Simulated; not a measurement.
I need a single point from a YAML input of ZnSnO3, space group R3c. Use the DFT code, driven from Python. Use: PBE, PAW, cutoff 420 eV, 3×3×3 k-points, fixed occupations.

`input.yaml`
```yaml
crystal:
  lattice:
    - [2.675445, 1.544669, 4.741482]
    - [-2.675445, 1.544669, 4.741482]
    - [0.0, -3.089338, 4.741482]
  atoms:
    - { symbol: Zn, position: [0.284072, 0.284072, 0.284072] }
    - { symbol: Zn, position: [0.784072, 0.784072, 0.784072] }
    - { symbol: Sn, position: [0.001844, 0.001844, 0.001844] }
    - { symbol: Sn, position: [0.501844, 0.501844, 0.501844] }
    - { symbol: O, position: [0.892769, 0.212808, 0.607106] }
    - { symbol: O, position: [0.607106, 0.892769, 0.212808] }
    - { symbol: O, position: [0.212808, 0.607106, 0.892769] }
    - { symbol: O, position: [0.107106, 0.712808, 0.392769] }
    - { symbol: O, position: [0.712808, 0.392769, 0.107106] }
    - { symbol: O, position: [0.392769, 0.107106, 0.712808] }
kpoints:
  mp_grid: { grid: [3, 3, 3] }
hamiltonian:
  xc: pbe
scf:
  occupations: { method: fixed }
basis:
  ecutwfc: 420
output:
  forces: true
  stress: true
```

`yaml_run.py`:
```python
# -*- coding: utf-8 -*-
"""ZnSnO3 from YAML text."""

import dft
import numpy as np
import pandas as pd
import yaml


def main():
    with open("input.yaml") as handle:
        tree = yaml.safe_load(handle)
    print("sections:", list(tree))
    planned = dft.Session.from_dict(tree).plan(threads=1, pin="off")
    result = planned.execute()
    rep = result.report

    energy = rep["free_energy_ev"]
    print("ZnSnO3: {:.6f} eV = {:.6f} Ry = {:.6f} Ha".format(energy, energy / 13.605693, energy / 27.211386))
    print("Fermi level {:.4f} eV, {} k-points, {} symmetry operations".format(rep["fermi_energy_ev"], rep["n_kpoints"], rep["n_symmetry_ops"]))

    # forces in eV per angstrom
    table = pd.DataFrame(rep["forces_ev_ang"], columns=["fx", "fy", "fz"])
    table.insert(0, "atom", [site["symbol"] for site in rep["lattice"]["sites"]])
    print(table.round(4).to_string())

    # pressure is a third of the trace
    sigma = rep["stress_gpa"]
    voigt = [sigma[0][0], sigma[1][1], sigma[2][2], sigma[1][2], sigma[0][2], sigma[0][1]]
    print("stress xx yy zz yz xz xy (GPa, compression positive):", " ".join(f"{s:.3f}" for s in voigt))
    print("P =", round(10 * float(np.mean(voigt[:3])), 2), "kbar")


if __name__ == "__main__":
    main()
```

Running `python yaml_run.py` prints:
```text
sections: ['crystal', 'kpoints', 'hamiltonian', 'scf', 'basis', 'output']
ZnSnO3: -22091.218578 eV = -1623.674632 Ry = -811.837316 Ha
Fermi level 8.5675 eV, 6 k-points, 6 symmetry operations
  atom      fx      fy      fz
0   Zn  0.0000  0.0000 -0.0305
1   Zn -0.0000  0.0000 -0.0305
2   Sn -0.0000 -0.0000  0.0073
3   Sn  0.0000  0.0000  0.0073
4    O  0.0065  0.0304  0.0078
5    O -0.0296 -0.0096  0.0078
6    O  0.0231 -0.0208  0.0078
7    O -0.0231 -0.0208  0.0078
8    O -0.0065  0.0304  0.0078
9    O  0.0296 -0.0096  0.0078
stress xx yy zz yz xz xy (GPa, compression positive): -0.939 -0.939 -0.622 -0.000 -0.000 0.000
P = -8.34 kbar
```

These settings explore the input space; cutoff and mesh may be short of convergence. The k-point mesh is coarse, and energy and stress weren't tested for convergence. Only differences from the Fermi energy are physical; the zero of the scale is a convention. The structure comes from a database of computed cells and needn't be a stable or known phase. The whole script took 3.6 s on 1 thread of Arm Neoverse V2, on a shared host, peak memory 0.45 GiB.
